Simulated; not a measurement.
This session for a phonon calculation by linear response of TaO2, space group P4_2/mnm with the Python package of the program (0.2.0) holds a mistake.

Notebook, run cell by cell (the value of a cell's last expression is shown):

**Cell 1**
```python
from pathlib import Path

import dft as az
from ase import Atoms
import numpy as np
```

**Cell 2**
```python
params = {
    "functional": "pbesol",
    "cutoff": 450,
    "kgrid": (6, 6, 10),
}
```

**Cell 3**
```python
atoms = Atoms(
    ["Ta", "Ta", "O", "O", "O", "O"],
    scaled_positions=[
        [0.0, 0.0, 0.5],
        [0.5, 0.5, 0.0],
        [0.714724, 0.285276, 0.5],
        [0.285276, 0.714724, 0.5],
        [0.214724, 0.214724, 0.0],
        [0.785276, 0.785276, 0.0],
    ],
    cell=[
        [5.007146, 0.0, 0.0],
        [0.0, 5.007146, 0.0],
        [0.0, 0.0, 2.876101],
    ],
    pbc=True,
)
xtal = az.Crystal.from_ase(atoms)
```

**Cell 4**
```python
job = (
    xtal.calculation()
    .functional(params["functional"])
    .pseudopotentials("paw")
    .basis(params["cutoff"])
    .occupations(az.OccupationsMethod.GAUSSIAN)
    .relax()
    .kpoints(*params["kgrid"])
    .phonons("dfpt")
)
res = job.run(threads=1, pin="off", runs_dir="runs")
ph = res.phonons
```
Output:
```text
Traceback (most recent call last):
  File "<cell 4>", line 9, in <module>
    .phonons("dfpt")
     ~~~~~~~^^^^^^^^
  ...
dft.errors.InputError: .phonons: this is already a relax run, and a run has one kind. Branch from the calculation before .relax(…) to get a phonons run with the same settings
```

Find the fault and give the corrected session.

The fault: two kinds of run are asked of one calculation. The correction:

```diff
--- before
+++ after
@@
     .occupations(az.OccupationsMethod.GAUSSIAN)
-    .relax()
     .kpoints(*params["kgrid"])
```

Run as a notebook:

(earlier cells as before)

In [4]:
```python
job = (
    xtal.calculation()
    .functional(params["functional"])
    .pseudopotentials("paw")
    .basis(params["cutoff"])
    .occupations(az.OccupationsMethod.GAUSSIAN)
    .kpoints(*params["kgrid"])
    .phonons("dfpt")
)
res = job.run(threads=1, pin="off", runs_dir="runs")
ph = res.phonons
```

In [5]:
```python
print("Gamma modes (1/cm):", " ".join(f"{w:.1f}" for w in ph.gamma_omega_inv_cm))
print("in meV:", " ".join(f"{w * 0.1239842:.2f}" for w in ph.gamma_omega_inv_cm))
```
```text
Gamma modes (1/cm): 0.0 0.0 0.0 96.0 153.3 230.6 230.6 243.6 271.6 271.6 367.3 401.3 418.6 418.6 541.9 541.9 543.6 649.1
in meV: 0.00 0.00 0.00 11.90 19.01 28.59 28.59 30.20 33.68 33.68 45.54 49.76 51.90 51.90 67.19 67.19 67.40 80.47
```

Caveats:
- No spin polarisation was allowed.
- The cell isn't relaxed first, so the values belong to this volume.
- The mesh is modest for a metal, so energies can be off by several to tens of meV an atom and pressures by half a GPa or more; differences at equal mesh fare better.
- Spin-orbit coupling, which matters for elements this heavy, is left out.
- The structure comes from a database of computed cells and needn't be a stable or known phase.
- The structure is taken as given; imaginary modes can come from an unrelaxed or unstable start. Phonons of metals also depend on mesh and smearing.
- Timing: 2.4 min on 1 thread of Arm Neoverse V1, with other jobs on the host, peak memory 1.2 GiB.
